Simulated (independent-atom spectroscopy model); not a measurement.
Li₂GeTeO₆: neutron scattering length density

Material: Li₂GeTeO₆, density 4.985 g/cm³ (from a cell in the Crystallography Open Database). Computed from tabulated neutron scattering lengths and cross sections; absorption goes as the wavelength, and magnetic scattering is left out.

Wavelength 6 Å.

- Scattering length density: 4.35 × 10⁻⁶ Å⁻²
- Critical q: 0.0148 Å⁻¹
- Absorption coefficient: 4.78 cm⁻¹
- Incoherent coefficient: 0.0204 cm⁻¹
- N × coherent cross section (no crystal structure): 0.377 cm⁻¹
- 1/e length, absorption and incoherent: 2.08 mm
- X-ray scattering length density at Cu Kα (rₑNΣf₁, Henke): 37.4 × 10⁻⁶ Å⁻²
